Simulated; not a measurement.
# TiH under changes of volume

One of the cells (9.922 Å³/atom); the others are scaled copies at fixed shape and fractional positions:

```
CELL_PARAMETERS angstrom
2.94749 0.00000 0.00000
0.00000 2.94749 0.00000
0.00000 0.00000 4.56814
ATOMIC_POSITIONS crystal
Ti 0.00000 0.50000 0.00000
Ti 0.50000 0.00000 0.50000
H 0.00000 0.00000 0.75000
H 0.00000 0.00000 0.25000
```

The cell comes from a database or a generator and needn't be the stable form of this composition.

| Quantity | Value |
| --- | --- |
| Program | unnamed code |
| Functional | PBE |
| Potentials or basis | built-in PAW |
| Cutoff | 420 eV (not typed: the program's choice for these potentials) |
| k mesh | 9 × 9 × 6 |
| Occupations | fermi-dirac, width 0.05 eV |
| Spin | no spin polarisation |

```csv
volume (Å³/atom),energy over the lowest point (meV/atom),pressure (GPa)
9.326,?,?
9.525,9.59,6.9
9.723,3.00,3.9
9.922,0.00,1.1
10.120,0.29,-1.4
10.319,3.55,-3.7
10.517,9.51,-5.8
```

Task: What does the run at 9.326 Å³/atom give?

Result: Energy over the lowest point 20.18 meV/atom; pressure 10.3 GPa.

Worked out: A Birch-Murnaghan fit of order 3 (a polynomial in V^(-2/3)) to the other rows has its minimum at 10.00 Å³/atom with B0 = V·E''(V) = 128 GPa and B' = 3.8 at fixed shape and positions, which overstates the stiffness. It gives 20.20 meV/atom at 9.326 Å³/atom, against the run's 20.18, and -dE/dV = 10.3 GPa, against 10.3.

Energies are extrapolated to zero smearing.

Cost: 7 timed runs behind this (PBE single point; inputs of 4 atoms) took 0.91 to 1.2 s of wall time each (median 0.95 s), on 2 threads of Intel Xeon Platinum 8375C (Ice Lake). Launch command: `dft run input.yaml --threads 2 --pin off --max-ram 5120MiB --backend cpu --events-out ev --progress --plain --runs-dir out`. The hosts were shared, and the program was a development build.
